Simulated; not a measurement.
# ZrO2: symmetry broken, then relaxed, part 2 of 2

The task, for ZrO2: break the symmetry and see whether a relaxation comes back.

DFT r2SCAN, scalar-relativistic, plane waves, PAW. Earlier steps stand in the parts before.

## (4) The disturbed cell, one point

The input, input.yaml:

```yaml
crystal:
  lattice:
    - [-3.6681264679, 0.0654482106, 0.0570506512]
    - [-0.1482668346, 3.8890862965, 5.7582819406]
    - [0.0173704135, 3.6720822041, -5.6087959412]
  atoms:
    - { symbol: Zr, position: [-0.0286812571, 0.0214679932, 1.0115119351] }
    - { symbol: Zr, position: [0.0229008813, 0.4903963199, 0.5038373569] }
    - { symbol: Zr, position: [0.4778775453, 0.48809057, -0.0002816716] }
    - { symbol: Zr, position: [0.5206566515, -0.0313084367, 0.5002483586] }
    - { symbol: O, position: [1.025053158, 0.352303905, 0.1240281282] }
    - { symbol: O, position: [1.0139953078, 0.8740319443, 0.6616918724] }
    - { symbol: O, position: [0.0102394377, 0.6036328098, 0.9210128496] }
    - { symbol: O, position: [0.0555818358, 0.0749441594, 0.4234459376] }
    - { symbol: O, position: [0.4733689271, 0.6573798973, 0.3482109384] }
    - { symbol: O, position: [0.4820028604, 0.147001464, 0.8469672388] }
    - { symbol: O, position: [0.4598474875, 0.3972847949, 0.5818586413] }
    - { symbol: O, position: [0.4871571645, 0.9247745788, 0.0774684149] }
basis:
  ecutwfc: 500
kpoints:
  mp_grid: { grid: [6, 4, 4] }
hamiltonian:
  xc: r2scan
scf:
  occupations: { method: gaussian, width: 0.05 }
output:
  forces: true
  stress: true
  eigenvalues: true
  write_density: true
  write_potential: true
  elf: true
  volumetric_format: npy
```

On the command line:

```sh
$ dft run input.yaml --threads 2 --pin off --max-ram 5120MiB --backend cpu --events-out ev --progress --plain --runs-dir out
```

Log:

```text
Warning: RAYON_NUM_THREADS=2 ignored (pool sized by the plan → 2); use --threads N
Engine: dft, x86_64-unknown-linux-gnu
Pseudopotentials: kind: paw
Pseudopotential: Zr, paw, valence charge 12, recommended cutoff 500 eV (meta_gga), Zr.paw
Pseudopotential: O, paw, valence charge 6, recommended cutoff 500 eV (meta_gga), O.paw
Functional definition: r2SCAN
  parameter k0 = 0.174
  parameter k1 = 0.065
  parameter a1 = 4.9479
  exchange = r2scan_x(k0 = k0, k1 = k1, a1 = a1)
  correlation = r2scan_c
Crystal: 12 atoms, lattice volume = 157.492 Å³
Basis set: ecut = 500 eV, 4011 PW (Γ), exchange–correlation on 108×216×200 points (64 copies of the dense FFT grid, shifted against one another)
Bands: 60, of which v1, the nominal top of the filled ones, is band 48 counted from 1 (47 counted from 0)
Symmetry: 1 space group operations
Space group: P1 (ITA 1), of the structure as read, at distance tolerance 5.4e-5 Å
k-points: 52 of 96 (time reversal used)
Non-local potential: Zr, projectors of the file, l = 0: 3, l = 1: 2, l = 2: 2, l = 3: 2
Non-local potential: O, projectors of the file, l = 0: 2, l = 1: 2, l = 2: 1
PAW form: soft (Blöchl's): semilocal exchange-correlation on the pseudo side does not see the compensation charge
PAW frozen core: Zr, regenerated for the run's functional (the file was generated under x = pbe(κ = 0.804, μ = 0.2195149727645171), c = pbe(β = 0.06672455060314922))
PAW frozen core: O, regenerated for the run's functional (the file was generated under x = pbe(κ = 0.804, μ = 0.2195149727645171), c = pbe(β = 0.06672455060314922))
PAW one-centre angular grid: Zr, 590 points (default); XC on 160 Gauss nodes
PAW one-centre angular grid: O, 302 points (default); XC on 160 Gauss nodes
Initial density: superposition of atomic densities (neutral atoms: chi_scale 0, normalization atom), corrected by the library's trained network
Initial wavefunctions: pseudopotential atomic-orbital guess
Functional: x = r2scan, c = r2scan; τ floored in thin density (d = 2e-4 eV/Å³)
SCF iter   1: F=—  HF=-21348.664733 eV  |F-HF|=—  |Δ(HF+E_count)|=         —  Δρ=1.58e-2  dr2=5.33e-1  dr2_τ=6.47e-1  ethr=1.77e-3  ⟨swp⟩=5.3  Hψ=10907  notcnv=0  defer=1
preconditioner: auto → Resta (q_TF=auto, 2.512 Å⁻¹)  ε∞=3.7  [insulator: Δε(μ)=3.783 eV  Ē_g=16.972 eV  σ=0.050 eV  W_gap=1.00  n_scr=38 (ndim 8)  ℏωp=27.8 eV  f_vac=0.030  D(μ)=0.00/eV (n_scr^D=0)  ε∞_Penn≈3.7]
SCF iter   2: F=—  HF=-21348.796326 eV  |F-HF|=—  |Δ(HF+E_count)|=   1.32e-1  Δρ=7.45e-3  dr2=3.38e-2  dr2_τ=2.41e-2  ethr=5.55e-4  ⟨swp⟩=2.0  Hψ=5454  notcnv=0  defer=275
SCF iter   3: F=—  HF=-21348.794540 eV  |F-HF|=—  |Δ(HF+E_count)|=   1.79e-3  Δρ=3.07e-3  dr2=9.49e-3  dr2_τ=9.56e-4  ethr=3.52e-5  ⟨swp⟩=2.0  Hψ=4479  notcnv=0  defer=275
SCF iter   4: F=—  HF=-21348.794084 eV  |F-HF|=—  |Δ(HF+E_count)|=   4.56e-4  Δρ=6.54e-4  dr2=4.85e-4  dr2_τ=8.55e-5  ethr=9.89e-6  ⟨swp⟩=2.0  Hψ=5402  notcnv=0  defer=275
SCF iter   5: F=—  HF=-21348.794137 eV  |F-HF|=—  |Δ(HF+E_count)|=   5.26e-5  Δρ=3.28e-4  dr2=1.46e-4  dr2_τ=2.34e-5  ethr=5.05e-7  ⟨swp⟩=2.0  Hψ=4476  notcnv=0  defer=275
SCF iter   6: F=—  HF=-21348.794135 eV  |F-HF|=—  |Δ(HF+E_count)|=   1.74e-6  Δρ=8.25e-5  dr2=1.11e-5  dr2_τ=9.37e-7  ethr=1.52e-7  ⟨swp⟩=2.0  Hψ=4258  notcnv=0  defer=275
SCF iter   7: F=—  HF=-21348.794492 eV  |F-HF|=—  |Δ(HF+E_count)|=   3.57e-4  Δρ=4.18e-5  dr2=2.79e-6  dr2_τ=2.85e-7  ethr=1.16e-8  ⟨swp⟩=2.0  Hψ=4683  notcnv=0  defer=275
SCF iter   8: F=—  HF=-21348.794491 eV  |F-HF|=—  |Δ(HF+E_count)|=   2.87e-7  Δρ=1.87e-5  dr2=6.81e-7  dr2_τ=4.13e-8  ethr=2.90e-9  ⟨swp⟩=2.0  Hψ=4283  notcnv=0  defer=275
SCF iter   9: F=-21348.794491 eV  HF=-21348.794491 eV  |F-HF|=1.42e-9  |Δ(HF+E_count)|=   9.04e-8  Δρ=2.92e-6  dr2=9.01e-9  dr2_τ=1.42e-9  ethr=1.04e-10  ⟨swp⟩=13.7  Hψ=22931  notcnv=0
SCF 1 converged in 9 iterations: F = -21348.794491 eV  dr2 = 9.01e-9
SCF converged after 9 iterations
Free energy (F): -21348.794491 eV
Harris-Foulkes:  -21348.794491 eV  (|F-HF|=1.42e-9)
Internal energy: -21348.794491 eV  (E = F + TS)
E sigma→0 (E₀):  -21348.794491 eV
Fermi energy:    10.673003 eV
--- Per-component energies (eV) ---
  E_band       = -583.305157
  E_kinetic    = 2721.555822
  E_local      = -5335.279690  (includes V_loc(G=0)·N_el)
  E_nonlocal   = 678.943588
  E_hartree    = 1772.796163
  E_xc         = -1211.230070
  E_vxc        = -1691.137424  (∫ρ·V_xc dr)
  E_paw        = -13155.010582  (= ΣΔE_a)
  E_vpaw       = -607.383493  (= ΣTr[D̂ρ^β])
  E_aug_tail   = 0.008187  (compensation charges beyond the density's cutoff)
  E_vtau       = 104.393624  (kinetic-family band-sum trace: ∫τ·v_τ [+ j·A + Jᵃ·Aᵃ] dr)
  E_ewald      = -6819.663415
  E_core_change = -0.914494  (= ΣΔE_core)
  E_smearing   = -0.000000  (= −TS)
  E_closure    = 0.000000  (closes the sum)
  Σ components = -21348.794491   (vs F -21348.794491, Δ=0.00e0)
--- Forces (eV/Å), atoms counted from 1 ---
  atom   1  Zr    -0.55977040    -1.51782398     1.19134461
  atom   2  Zr     1.36047812     0.86787960     2.02169192
  atom   3  Zr    -0.14858184    -0.55337500    -0.52127564
  atom   4  Zr    -0.65350919     1.53362974    -0.38371897
  atom   5  O      0.93382864     1.62605811    -2.45028960
  atom   6  O      0.44710722    -1.40092093    -2.51993206
  atom   7  O      0.96561645    -0.97629973     0.17423649
  atom   8  O      2.65522156    -0.05682627     1.79487958
  atom   9  O     -0.31627932    -1.29849216    -0.30138158
  atom  10  O     -1.05628522     0.75660617     1.74127841
  atom  11  O     -3.00863583     0.51924230    -0.03584003
  atom  12  O     -0.61920292     0.50031220    -0.71099312
  max |Σ_I F_I| component: 1.27e-5 eV/Å
--- Stress (GPa, compression-positive) ---
      -14.841057       4.524734       3.657607
        4.524734     -16.649684       1.437810
        3.657607       1.437811     -19.421171
  P = ⅓ Tr σ = -16.9706 GPa (-169.706 kbar)
--- Band table (eV; the first three rows and the last of 52) ---
  k-point 0: bands = ["-41.6739", "-41.0052", "-40.4750", "-40.3909", "-19.2716", "-18.9015", "-18.8616", "-18.4126", "-18.3678", "-18.1728", "-17.9827", "-17.8837", "-17.8686", "-17.6906", "-17.6386", "-17.5884", "-9.4941", "-8.9527", "-8.6026", "-8.4045", "-8.1462", "-7.9956", "-7.6366", "-7.3583", "4.2659", "4.4714", "4.5381", "4.6921", "4.9686", "5.0712", "5.3011", "5.5343", "6.0391", "6.2265", "6.3265", "6.4417", "6.6932", "6.8661", "7.0826", "7.1710", "7.4344", "7.4672", "7.7541", "7.8945", "8.2835", "8.4337", "8.8165", "8.9081", "12.3733", "12.5383", "13.0007", "13.2442", "13.5953", "13.6111", "13.8391", "13.9767", "14.1075", "14.3132", "14.6350", "14.8078"]
  k-point 1: bands = ["-41.6739", "-41.0053", "-40.4748", "-40.3912", "-19.2677", "-18.8910", "-18.8593", "-18.4295", "-18.3525", "-18.1721", "-17.9663", "-17.8895", "-17.8677", "-17.7201", "-17.6435", "-17.5909", "-9.3996", "-8.9727", "-8.5945", "-8.3899", "-8.1642", "-8.0305", "-7.6393", "-7.4041", "4.2499", "4.5408", "4.6194", "4.8129", "4.9432", "5.1442", "5.2299", "5.6505", "5.8834", "5.9676", "6.2488", "6.5915", "6.6938", "6.9066", "7.0357", "7.2933", "7.3904", "7.5514", "7.6345", "7.9241", "8.1919", "8.4117", "8.6752", "8.7893", "12.3945", "12.5899", "13.0847", "13.2841", "13.5658", "13.7351", "13.8511", "14.1072", "14.2897", "14.4743", "14.7918", "15.2456"]
  k-point 2: bands = ["-41.6738", "-41.0053", "-40.4745", "-40.3914", "-19.2637", "-18.8796", "-18.8570", "-18.4469", "-18.3369", "-18.1712", "-17.9557", "-17.8866", "-17.8546", "-17.7696", "-17.6441", "-17.5936", "-9.2662", "-9.0296", "-8.5984", "-8.3465", "-8.2010", "-8.0697", "-7.6240", "-7.4639", "4.2906", "4.6569", "4.7094", "4.7920", "5.0042", "5.0410", "5.3326", "5.5585", "5.8085", "6.0203", "6.1087", "6.4794", "6.7257", "6.9754", "7.1073", "7.2124", "7.3762", "7.6190", "7.6801", "7.9508", "8.1388", "8.3485", "8.5171", "8.6391", "12.4166", "12.6477", "13.1910", "13.2924", "13.5911", "13.6637", "13.9138", "14.3361", "14.3840", "14.7127", "15.1460", "15.5256"]
  k-point 51: bands = ["-41.6606", "-40.9930", "-40.4604", "-40.3782", "-19.5266", "-18.9088", "-18.8731", "-18.5188", "-18.3741", "-18.3110", "-18.0755", "-18.0567", "-17.8682", "-17.8401", "-17.7432", "-17.6853", "-8.8471", "-8.6710", "-8.4160", "-8.0386", "-7.9481", "-7.8122", "-7.5813", "-7.4414", "4.0124", "4.0759", "4.9682", "5.3223", "5.4584", "5.5577", "5.6161", "5.8564", "6.0377", "6.1721", "6.2571", "6.4760", "6.8458", "6.8665", "7.2201", "7.3165", "7.3647", "7.5552", "7.6626", "7.6971", "8.1267", "8.1865", "8.2065", "8.7889", "12.6305", "12.8701", "13.2681", "13.4792", "13.4865", "13.7124", "13.7946", "13.8315", "14.1614", "14.2638", "14.4487", "14.7316"]
```

Run time: 53 s. Hardware: 2 threads of Intel Xeon Platinum 8175M at 2.50GHz (Skylake/Cascade Lake), shared host; peak memory 0.95 GiB.

Density in a lattice plane of the grid's cell (edges 6.95 and 6.70 Å, at 0.482 of the third edge), which holds Zr and O.

Values in e/Å³, 12 rows by 12 columns:
```
0.16 0.95 3.82 1.42 0.70 3.07 2.99 0.48 0.06 0.10 0.28 0.26
0.31 4.00 6.41 1.09 0.26 0.47 0.26 0.06 0.03 0.03 0.05 0.06
0.36 1.84 1.27 0.22 0.12 0.27 0.24 0.08 0.03 0.02 0.03 0.06
0.50 0.55 0.19 0.10 0.65 2.53 1.04 0.15 0.03 0.03 0.04 0.12
3.41 1.56 0.14 0.28 3.66 6.68 1.24 0.13 0.05 0.07 0.13 1.49
3.76 1.44 0.11 0.36 2.21 1.76 0.30 0.13 0.31 0.38 0.73 4.03
2.27 0.23 0.06 0.14 0.28 0.19 0.13 0.79 3.71 1.88 1.02 3.34
0.19 0.06 0.03 0.04 0.05 0.05 0.26 3.16 6.74 1.44 0.31 0.44
0.26 0.12 0.04 0.02 0.03 0.06 0.31 1.57 1.46 0.27 0.10 0.20
1.68 0.28 0.05 0.03 0.04 0.09 0.41 0.60 0.23 0.09 0.31 1.83
2.86 0.25 0.07 0.07 0.10 0.98 3.31 2.32 0.24 0.15 1.53 7.22
0.58 0.16 0.33 0.34 0.43 3.53 3.00 2.58 0.16 0.20 1.47 2.96
```
Columns run along the first of these edges and rows up along the second, over one cell in 12 and 12 even steps from the bottom left corner. Atoms in the plane (fractional): Zr at (0.49, 1.00), Zr at (0.97, 0.50), O at (0.66, 0.35), O at (0.15, 0.85), O at (0.40, 0.58), O at (0.92, 0.08).

ELF in the same plane.

Ten even steps from ' ' (0.01) to '@' (0.85):
```
....++%%@@@@%%==--%%%%**##@@##..    --##%%@@%%++
..**@@%%##%%@@++--##@@@@@@**::      ::==**++--..
++@@@@++==%%@@++..--****--            ......  ..
##@@@@##%%@@%%--                              ::
**%%@@@@@@##==..  ::==++++--::                ::
::==++**++--  ..++%%@@@@%%##==..                
--==::..    ..**@@@@@@@@@@%%++..              ::
@@@@##--    ++@@@@**++%%@@##--            ::**%%
**@@@@==  ..##@@@@****@@%%==..  ..::::  ..**@@##
==@@@@::  ::##@@@@@@@@%%==  ..==####**::--%%##::
%%%%==    ..++%%%%%%##==....**%%@@@@%%====%%%%##
%%==        --++**++::  ..**@@@@##%%@@++--%%@@@@
..            ....      ++@@@@**--##@@==..==**==
                      ::**@@@@####@@%%--        
++==--..              ::++%%@@@@@@%%++..  ..--==
@@%%**==..              ::--++++++--..  --##@@@@
@@@@##==              ..--==--..      --%%@@@@@@
@@@@**::            ==%%%%@@%%**..  ::##@@%%++**
@@##::  ..::::..  ==@@%%++##@@%%..  ==%%@@##==##
##::  --**##**::::##%%::..##@@**    ==%%@@@@@@@@
```
Columns run along the first of these edges and rows up along the second, over one cell in 24 and 20 even steps from the bottom left corner. Atoms in the plane (fractional): Zr at (0.49, 1.00), Zr at (0.97, 0.50), O at (0.66, 0.35), O at (0.15, 0.85), O at (0.40, 0.58), O at (0.92, 0.08).

Both are smooth fields of the valence electrons: close to the nuclei they are not physical.

Outside the cores ELF peaks at 0.85 in the shell around O, 0.6 Å from O; 0.85 beside O, off the lines to its neighbours, 0.6 Å from O.

## (5) Relaxing from there

input.yaml, as its differences from that of step 4:

```diff
@@ -30,5 +30,5 @@
   eigenvalues: true
-  write_density: true
-  write_potential: true
-  elf: true
-  volumetric_format: npy
+relax:
+  adjacent_minimum: "off"
+  f_tol: 0.01
+  max_steps: 80
```

On the command line:

```sh
$ dft run input.yaml --threads 2 --pin off --max-ram 5120MiB --backend cpu --events-out ev --progress --plain --runs-dir out
```

Log, cut to the lines that bear on the results:

```text
Warning: output.stress: scf.convergence.dr2_threshold = 1e-7 eV (the SCF's general default) is looser than the 1.2e-9 eV advised for a printed stress (1e-10 eV for each atom of the cell: 12). What an SCF threshold leaves in a stress goes as its square root, and in the free energy as the [...]
Warning: RAYON_NUM_THREADS=2 ignored (pool sized by the plan → 2); use --threads N
[...]
Pseudopotentials: kind: paw
Pseudopotential: Zr, paw, valence charge 12, recommended cutoff 500 eV (meta_gga), Zr.paw
Pseudopotential: O, paw, valence charge 6, recommended cutoff 500 eV (meta_gga), O.paw
Functional definition: r2SCAN
[...]
Crystal: 12 atoms, lattice volume = 157.492 Å³
Basis set: ecut = 500 eV, 4011 PW (Γ), exchange–correlation on 108×216×200 points (64 copies of the dense FFT grid, shifted against one another)
Bands: 60, of which v1, the nominal top of the filled ones, is band 48 counted from 1 (47 counted from 0)
Symmetry: 1 space group operations
Space group: P1 (ITA 1), of the structure as read, at distance tolerance 5.4e-5 Å
[...]
  F+E_penalty+E_count = -21351.24863533 eV   max|allowed force component| = 6.462e-3 eV/Å
  atoms:
    - { symbol: Zr, position: [-0.022173937792930257, 0.017219368701411053, 1.0104790263839027] }
    - { symbol: Zr, position: [-0.02221555722000828, 0.517221116213827, 0.5104870796549347] }
    - { symbol: Zr, position: [0.5221342676634863, 0.4826831680297493, -0.010535781309067488] }
    - { symbol: Zr, position: [0.5222444571927616, -0.017285553177000867, 0.4894547771917539] }
    - { symbol: O, position: [0.9829621411675831, 0.33599491104282964, 0.17044070730912148] }
    - { symbol: O, position: [0.9829227567255848, 0.8359836380869732, 0.670397516255014] }
    - { symbol: O, position: [0.004750746657128516, 0.5693874347068818, 0.9098852949472866] }
    - { symbol: O, position: [0.004769422113855148, 0.06943345893459812, 0.4098713440146193] }
    - { symbol: O, position: [0.5170201043867135, 0.6639300051695595, 0.32950660776819746] }
    - { symbol: O, position: [0.5171541040148552, 0.16393357017841015, 0.8294881799097182] }
    - { symbol: O, position: [0.4952073714189912, 0.43076630792302417, 0.5902839179633121] }
    - { symbol: O, position: [0.49522412347197764, 0.9307325740897368, 0.09024133011120716] }
```

It took 4.3 min on 2 threads of Intel Xeon Platinum 8175M at 2.50GHz (Skylake/Cascade Lake), shared host; peak memory 1 GiB.

Step by step:

```
step  E - E(step 1) (eV/cell)  largest force component (eV/Å)
   1                   0.0000                          3.0085
   2                  -1.7477                          1.4500
   3                  -2.4075                          0.3040
   4                  -2.4538                          0.0243
   5                  -2.4541                          0.0065
```

Step 1 is the start.

## (6) Summary of results

The summary covers parts 1 to 2.

| quantity | value |
| --- | --- |
| cost of the disturbance | 316.4 meV/atom |
| end of the relaxation, from the reference | +111.9 meV/atom |
| final space group | P-1 (tolerance 0.05 Å; reference P4_2/nmc) |

What this shows: It ends 111.9 meV/atom above the reference, since the strained cell was held fixed.
